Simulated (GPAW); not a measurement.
Crystal: Li.

```
Li
1.0
    -1.75465    1.75465    1.75465
     1.75465   -1.75465    1.75465
     1.75465    1.75465   -1.75465
Li
1
Direct
  0.00000 0.00000 0.00000
```

```yaml
Program: GPAW 26.7.0
Task: relaxation of cell and atoms
Functional: BLYP
Dispersion: D3(BJ)
Potentials_or_basis: PAW data sets generated in the run's folder for this functional
Cutoff: 800 eV
Basis: pw
k_mesh: 11 × 11 × 11
Occupations: fermi-dirac, width 0.05 eV
Spin: no spin polarisation
```

At the start: pressure -3.4 GPa; volume 21.61 Å³/atom.

Where does the relaxation end?

Over 5 steps the energy falls by 78.6 meV/atom and the volume is 15.77 Å³/atom (-27.0 %); space group Im-3m (No. 229, to 0.05 Å).

Step by step:
```csv
step,energy change (eV),largest force (eV/Å),pressure (GPa),volume (Å³)
1,0.0000,0.0000,-3.45,21.61
2,-0.0090,0.0000,-3.34,21.18
3,-0.0739,0.0000,1.46,14.69
4,-0.0784,0.0000,-0.27,15.99
5,-0.0786,0.0000,-0.01,15.77
```

Final structure:
```
CELL_PARAMETERS angstrom
-1.57965 1.57965 1.57965
1.57965 -1.57965 1.57965
1.57965 1.57965 -1.57965
ATOMIC_POSITIONS crystal
Li 0.00000 0.00000 0.00000
```

The cell as given is a measured one (21.61 Å³/atom); BLYP+D3(BJ) puts the equilibrium volume -27.0 % from it, thermal expansion not counted.

Caveat: the real-space grid changes only in steps as the cell moves; the volume moved by over 15 % at a fixed basis, so the end points are rough; the volume moved by -27 % from the deposited cell, more than functionals usually miss; pairwise dispersion overbinds metals, which lowers pressure and volume.

Run time: the BLYP+D3(BJ) cell relaxation behind this took 26 s on one thread of Arm Neoverse V1. The host was shared with other jobs.
